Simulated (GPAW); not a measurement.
# In2O3 (P1) in GPAW: notebook, part 2 of 2

GPAW 26.7.0. The steps go on from the part before.

### Step 4. Dielectric tensor, PBE (all O atoms moved 0.5 Å in one direction)

run.py

```python
import numpy as np
from ase import Atoms
from ase.dft.bandgap import bandgap
from ase.io import write
from gpaw import GPAW, PW
from gpaw.response.df import DielectricFunction

atoms = Atoms(['In', 'In', 'In', 'In', 'O', 'O', 'O', 'O', 'O', 'O'],
              cell=[[2.7434997, 1.58396029, 4.83667],
                    [-2.7434997, 1.58396029, 4.83667],
                    [0.0, -3.16792058, 4.83667]],
              scaled_positions=[[0.41758365, 0.30982298, 0.34966594],
                                [0.20296365, 0.09520298, 0.13504594],
                                [0.70296365, 0.59520298, 0.63504594],
                                [0.91758365, 0.80982298, 0.84966594],
                                [0.50781757, 0.98365801, 0.25509604],
                                [0.20981757, 0.57965801, 0.95709604],
                                [0.91181757, 0.28165801, 0.55309604],
                                [0.41181757, 0.07965801, 0.75509604],
                                [0.70981757, 0.48365801, 0.05309604],
                                [0.00781757, 0.78165801, 0.45709604]],
              pbc=True)

calc = GPAW(mode=PW(600),
            xc='PBE',
            kpts={'size': (3, 3, 3), 'gamma': True},
            occupations={'name': 'fermi-dirac', 'width': 0.001},
            nbands=69,
            convergence={'density': 1e-06},
            maxiter=150,
            txt='gpaw.txt')
atoms.calc = calc
energy = atoms.get_potential_energy()
calc.write('gs.gpw')
write('result.traj', atoms)
print(f'Energy: {energy:.6f} eV')
print('Fermi level:', round(calc.get_fermi_level(), 4), 'eV')
print(f'Gap: {bandgap(calc)[0]:.4f} eV, direct: {bandgap(calc, direct=True)[0]:.4f} eV')

for size in [(2, 2, 2)]:
    name = 'x'.join(str(n) for n in size)
    dense = calc.fixed_density(kpts={'size': size, 'gamma': True},
                               nbands=130, convergence={'bands': 124, 'eigenstates': 1e-7},
                               update_fermi_level=True, txt=f'dense-{name}.txt')
    dense.write(f'{name}.gpw', mode='all')
    df = DielectricFunction(f'{name}.gpw', frequencies=np.array([0.0]), hilbert=False, eta=0.001,
                            ecut=80, nbands=124, intraband=False, txt=f'df-{name}.txt')
    for xc in ['LR0.3']:
        for direction in ['x', 'y', 'z', [0, 1, 1], [1, 0, 1], [1, 1, 0]]:
            e0, e = df.get_macroscopic_dielectric_constant(xc=xc, direction=direction)
            print(f'{name} {xc} {direction}: {e0:.4f} without, {e:.4f} with local fields')
```

Potentials or basis: GPAW PAW data sets (gpaw-data 1.2.1), pw.

On the command line:

```console
$ OMP_NUM_THREADS=1 python run.py
```

gpaw.txt:

```text
__  _  _
 | _ |_)|_||  |
 |__||  | ||/\| - 26.7.0

Input parameters:
  mode=PW(ecut=600.0),
  convergence={'density': 1e-06},
  kpts=MonkhorstPack(size=(3, 3, 3), gamma=True),
  maxiter=150,
  nbands=69,
  occupations=Occupations(name='fermi-dirac', width=0.001),
  xc=XC(name='PBE')

Diagonalizing LCAO Hamiltonian
Converting LCAO to pw mode

              In

           O  In
                  O
          O
                O
        O
              IO

              In

Atoms  # Å, Bohr magnetons
|   | symbol |         x |         y |         z |    initial magnetic moments |
|---|--------|-----------|-----------|-----------|-----------------------------|
[... 160 lines left out ...]
|iter:   3| |  -50.397163 | -0.43 | -0.94 |
|iter:   4| |  -50.357749 | -2.45 | -1.52 |
|iter:   5| |  -50.362525c| -2.87 | -1.78 |
|iter:   6| |  -50.349979c| -3.44 | -2.39 |
|iter:   7| |  -50.350379c| -4.82 | -2.89 |
|iter:   8| |  -50.350547c| -5.45 | -3.25 |
|iter:   9| |  -50.350548c| -6.11 | -3.78 |
|iter:  10| |  -50.350546c| -6.98 | -4.11 |
|iter:  11| |  -50.350547c| -7.43c| -4.81 |
|iter:  12| |  -50.350547c| -7.90c| -5.13 |
|iter:  13| |  -50.350547c| -8.33c| -5.54 |
|iter:  14| |  -50.350547c| -8.78c| -6.01c|

Converged in 14 steps
Energy contributions relative to reference atoms: (reference = -652146.792447)

Energy contributions:
  Kinetic:         236.428740
  Coulomb:        -205.066199
  Zero:              0.288485
  External:          0.000000
  Xc:              -82.001572
  Entropy:          -0.000000
  Spinorbit:         0.000000
  ----------------------------
  Free energy:     -50.350547
  Extrapolated:    -50.350547

dipole moment: (-1.229619, -0.040906, 0.002995)  # |e|*Ang

Fermi level: 5.966
Eigenvalues  # (at kpt = [0.000, 0.000, 0.000])
| band index |      eig [eV] | occ [0-2] |
|------------|---------------|-----------|
|          0 |       -12.570 |     2.000 |
|        ... |               |           |
|         36 |         4.931 |     2.000 |
|         37 |         5.146 |     2.000 |
|         38 |         5.224 |     2.000 |
|         39 |         5.304 |     2.000 |
|         40 |         5.341 |     2.000 |
|         41 |         5.586 |     2.000 |
[... 8 lines left out ...]
|         50 |        15.010 |     0.000 |
|         51 |        15.587 |     0.000 |
|        ... |               |           |
|         68 |        25.181 |     0.000 |

Gap: 1.299 eV
Transition (v -> c):
  (s=0, k=6, n=43, [0.33, -0.33, 0.00]) -> (s=0, k=0, n=44, [0.00, 0.00, 0.00])
Direct/indirect transitions are different
Direct gap: 1.321 eV
Transition at: (s=0, k=0, n=43, [0.00, 0.00, 0.00])
# Writing to gs.gpw (mode='')
```

df-2x2x2.txt:

```text
FrequencyGridDescriptor(from 0.000 to 0.000 eV, 1 points)
FrequencyGridDescriptor(from 0.000 to 0.000 eV, 1 points)

Calculating chi0 body with:
    Ground state adapter containing:
    Number of spins: 1
    Number of kpoints: 8
    Number of irreducible kpoints: 8
    Number of completely occupied states: 44
    Number of partially occupied states: 44

    Linear response parametrization:
    q_c: [0.0, 0.0, 0.0]
    Number of frequency points: 1
    Planewave cutoff: 80.0
    Number of bands: 124
    Number of planewaves: 199
    Broadening (eta): 0.001

Integrating chi0 body.

Symmetries of q_c:
    Direct symmetries (Uq -> q): 1
    Indirect symmetries (TUq -> q): 1
In total 2 allowed symmetries.

Integral kind: response function

Calculating chi0 optical extensions with:
    Ground state adapter containing:
    Number of spins: 1
    Number of kpoints: 8
    Number of irreducible kpoints: 8
    Number of completely occupied states: 44
    Number of partially occupied states: 44

    Linear response parametrization:
    Number of frequency points: 1
    Planewave cutoff: 80.0
    Number of bands: 124
    Number of planewaves: 199
    Broadening (eta): 0.001
Integrating chi0 head and wings.

Symmetries of q_c:
    Direct symmetries (Uq -> q): 1
    Indirect symmetries (TUq -> q): 1
In total 2 allowed symmetries.

Integral kind: response function wings

Finished calculating chi0

Calculating LR kernel with alpha = 0.3
Calculating LR kernel with alpha = 0.3
Calculating LR kernel with alpha = 0.3
Calculating LR kernel with alpha = 0.3
Calculating LR kernel with alpha = 0.3
Calculating LR kernel with alpha = 0.3
```

Run time: 8.7 min. Hardware: 1 thread of Arm Neoverse V1, shared host; peak memory 0.74 GiB.

These settings aren't checked as converged: the numbers below hold their error.

What came out:

| Property | Result |
| --- | --- |
| Free energy | -50.3505 eV |
| Band gap on the k mesh | 1.30 eV, indirect (least direct gap 1.32 eV) |
| Electronic dielectric tensor (diagonal) | 15.09, 12.11, 13.43 |

Caveat: the k mesh is coarse (spacing up to 0.70 Å⁻¹), so the values aren't converged; the long-wavelength limit can be off by a per cent or two; spin-orbit coupling is left out, which moves the levels of the heavy elements.
